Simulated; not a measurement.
Calculated gradients around a point defect for CaF2 with a Ca vacancy

Defect: a Ca vacancy, cell charge -2, 47 atoms; a supercell of CaF2 (space group Pnma) built from a computed structure from the Materials Project (it need not be an observed phase), with all atoms left at the host's positions.

```cif
data_Ca15F32
_symmetry_space_group_name_H-M 'Cm'
_symmetry_Int_Tables_number 8
_cell_length_a 18.3346
_cell_length_b 7.1272
_cell_length_c 11.8582
_cell_angle_alpha 90.000
_cell_angle_beta 130.298
_cell_angle_gamma 90.000
loop_
_atom_site_label
_atom_site_type_symbol
_atom_site_symmetry_multiplicity
_atom_site_Wyckoff_symbol
_atom_site_fract_x
_atom_site_fract_y
_atom_site_fract_z
Ca1 Ca 2 a 0.3191 0.5000 0.0686
Ca2 Ca 2 a 0.3191 0.5000 0.5686
Ca3 Ca 2 a 0.3191 0.0000 0.0686
Ca4 Ca 4 b 0.4309 0.2500 0.4314
Ca5 Ca 4 b 0.9309 0.2500 0.9314
Ca8 Ca 2 a 0.6809 0.5000 0.6805
Ca9 Ca 2 a 0.6809 0.0000 0.1805
Ca10 Ca 2 a 0.6809 0.0000 0.6805
Ca11 Ca 2 a 0.1809 0.0000 0.1805
Ca12 Ca 4 b 0.5691 0.2500 0.3195
Ca13 Ca 4 b 0.5691 0.7500 0.8195
F16 F 2 a 0.4579 0.5000 0.3222
F17 F 2 a 0.9579 0.5000 0.8222
F18 F 2 a 0.4579 0.0000 0.3222
F19 F 2 a 0.4579 0.5000 0.8222
F20 F 4 b 0.7921 0.2500 0.6778
F21 F 4 b 0.2921 0.2500 0.1778
F24 F 2 a 0.5421 0.5000 0.6564
F25 F 2 a 0.5421 0.0000 0.1564
F26 F 2 a 0.0421 0.5000 0.6564
F27 F 2 a 0.5421 0.5000 0.1564
F28 F 4 b 0.7079 0.2500 0.3436
F29 F 4 b 0.7079 0.7500 0.8436
F32 F 4 b 0.5882 0.2500 0.5350
F33 F 4 b 0.0882 0.2500 0.0350
F36 F 2 a 0.6618 0.5000 0.4650
F37 F 2 a 0.1618 0.5000 0.9650
F38 F 2 a 0.6618 0.0000 0.4650
F39 F 2 a 0.6618 0.5000 0.9650
F40 F 4 b 0.4118 0.2500 0.1085
F41 F 4 b 0.9118 0.2500 0.6085
F44 F 2 a 0.8382 0.5000 0.8915
F45 F 2 a 0.3382 0.5000 0.3915
F46 F 2 a 0.8382 0.0000 0.8915
F47 F 2 a 0.8382 0.5000 0.3915
```

One atom of each set is listed; the run and its k-mesh use a cell of 47 atoms with edges of 9.84, 9.84, 9.84 Å.

The vacancy sits at fractional position (0.8191, 0.5000, 0.5686).

Computed with an electronic-structure code: DFT, PBE, plane waves and PAW, scalar-relativistic, 420 eV cutoff, Γ-centred 3×3×3 k-points, Fermi–Dirac smearing 0.01 eV, cell charge -2.

C_Q = eQV_zz/h, which is 24.18 MHz for Q = 1 b and V_zz = 10²¹ V/m²; η = (V_xx − V_yy)/V_zz.

Moments used: Q(43Ca) = -40.80 mb. A dash for C_Q marks nuclei without such a moment.

The last gradient column comes from a run on the pure host: its own cell of 12 atoms at the same lattice, PBE, 5×8×4 k-points, atoms as given. Small differences can come from the two k-meshes. Its pressure is 3 GPa.

**Question.** List the sites by distance from the defect with their parameters.

**Answer.** The run is not spin-polarised.

| site | atoms alike | distance (Å) | to the next image (Å) | V_zz (10²¹ V/m²) | η | C_Q (MHz) | V_zz (η) in the pure host |
| --- | --- | --- | --- | --- | --- | --- | --- |
| F36 | 1 | 2.29 | 7.49 | -2.10 | 0.80 | – | 1.56 (0.17) |
| F41 | 2 | 2.29 | 5.54 | -3.15 | 0.39 | – | 1.56 (0.17) |
| F47 | 1 | 2.34 | 7.50 | -2.90 | 0.77 | – | 1.56 (0.17) |
| F17 | 1 | 2.37 | 7.51 | -4.73 | 0.00 | – | -1.52 (0.15) |
| F20 | 2 | 2.43 | 5.60 | 1.85 | 0.98 | – | -1.52 (0.15) |
| F28 | 2 | 2.72 | 5.73 | -1.90 | 0.71 | – | -1.52 (0.15) |
| F26 | 1 | 3.51 | 6.81 | -2.36 | 0.00 | – | -1.52 (0.15) |
| Ca8 | 1 | 3.54 | 6.86 | -1.24 | 0.10 | 1.22 | -1.76 (0.73) |
| Ca11 | 1 | 3.54 | 6.86 | -2.45 | 0.61 | 2.42 | -1.76 (0.73) |
| Ca2 | 1 | 3.56 | 3.56 | 2.57 | 0.02 | -2.54 | -1.76 (0.73) |
| F44 | 1 | 3.61 | 7.96 | 1.82 | 0.26 | – | 1.56 (0.17) |
| Ca4 | 2 | 3.79 | 6.30 | -2.10 | 0.63 | 2.08 | -1.76 (0.73) |
| F40 | 2 | 5.74 | 6.00 | 1.55 | 0.20 | – | 1.56 (0.17) |
| Ca1 | 1 | 6.92 | 6.92 | -1.80 | 0.60 | 1.78 | -1.76 (0.73) |

The nearest sites are listed, then the nearest (where missing) and the farthest of each element: 14 of 35 sites, with |V_zz| up to 2.23 on the others.

Against the pure host, among the host's own atoms, the gradient tensor moves most on F17 at 2.37 Å, by 3.22 along its most changed direction (V_zz from -1.52 to -4.73); on Ca1, the farthest listed (6.92 Å), it moves by 0.16. On F36, F41, F47, F20, F28 and Ca2 the largest value lies along another axis than in the host, so the two V_zz can't be compared directly.

The defect repeats with the cell of 47 atoms, so it feels its images. Ca2, F40 and Ca1 lie about as near to a second image as to the first, so V_zz and η there (zeros too) aren't those beside a lone defect. A uniform background compensates the cell's charge. The neighbours have not yet relaxed around the defect (largest force 1.7 eV/Å), and relaxing can change the values around it severalfold. Where η is near 1 the sign of V_zz means little.

The run took 100 s of wall time (6.5 min of CPU time) and 3.2 GiB at its peak, on 4 threads of Arm Neoverse V1 (aarch64; 8 cores open to the job, memory cap 8.0 GiB, no GPU), a shared host with a load of 0.3 a core.
